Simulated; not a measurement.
BeF2 squeezed and stretched

A database entry relaxed whole under r2SCAN (P6_222):

```
CELL_PARAMETERS angstrom
4.86374 0.00000 0.00000
-2.43187 4.21212 0.00000
0.00000 0.00000 5.33043
ATOMIC_POSITIONS crystal
Be 0.50000 0.00000 0.00000
Be 0.50000 0.50000 0.33333
Be 0.00000 0.50000 0.66667
F 0.20933 0.41866 0.50000
F 0.79067 0.20933 0.83333
F 0.58134 0.79067 0.16667
F 0.79067 0.58134 0.50000
F 0.20933 0.79067 0.83333
F 0.41866 0.20933 0.16667
```

The cell was scaled uniformly, its shape held, and the atoms relaxed at each volume with plane-wave PAW DFT (r2SCAN, 500 eV, 6×6×6 Γ-centred mesh, fermi-dirac occupations of width 0.020 eV; no spin, no spin-orbit coupling). One row is withheld.

```tsv
volume (Å³/atom)	energy over the lowest (meV/atom)	pressure (GPa)	gap over mesh and path (eV)
11.406	10.6	4.88	9.124
11.648	4.6	3.08	9.071
11.891	1.1	1.49	9.017
12.134	0.0	0.03	8.963
12.376	?	?	?
12.619	4.0	-2.60	8.855
12.862	8.8	-3.76	8.801
```

Question: Fit the pressures of the other rows to the third-order Birch-Murnaghan form.

Answer: With f = [(V₀/V)^(2/3) − 1]/2 and P = 3B₀f(1 + 2f)^(5/2)[1 + 3(B₀′ − 4)f/2], least squares gives V₀ = 12.14 Å³ an atom, B₀ = 71 GPa and B₀′ = 3.2; the rows miss the fit by 0.02 GPa. The slope of the energies differs from these pressures by less than 0.05 GPa.

Question: How does the gap move with volume?

Answer: A parabola in ln(V/V₀) through the other rows has the slope dE_g/d ln V = -2.7 eV at V₀, so by B₀ the gap moves by +38 meV a GPa at this fixed shape: it widens under pressure.

Question: What does the withheld row hold?

Answer: The fit gives -1.35 GPa at 12.376 Å³; the run gave -1.35 GPa and 1.0 meV an atom. Its gap is 8.909 eV, against 8.909 eV from the parabola.

Caveats: the shape of the cell was held, so B₀ is an upper bound where the axes differ in stiffness; 0 K, fixed nuclei; the symmetry was kept, and this need not be the phase that is stable at 0 K; one mesh for all volumes; r2SCAN gaps lie as a rule under measured ones; the slope of the gap can be off by tens of per cent, more where shallow d levels or spin-orbit coupling act on the edges; pressure is positive in compression.

Timing: 8 timed runs behind this (inputs of 9 atoms) needed 11 to 18 s of wall time each (median 16 s), on 4 threads of AMD EPYC 9R14 (Zen 4). Launch command: `dft run input.yaml --threads 4 --pin off --max-ram 10240MiB --backend cpu --events-out ev --progress --plain --runs-dir out`. The hosts were shared, and the program was a development build.
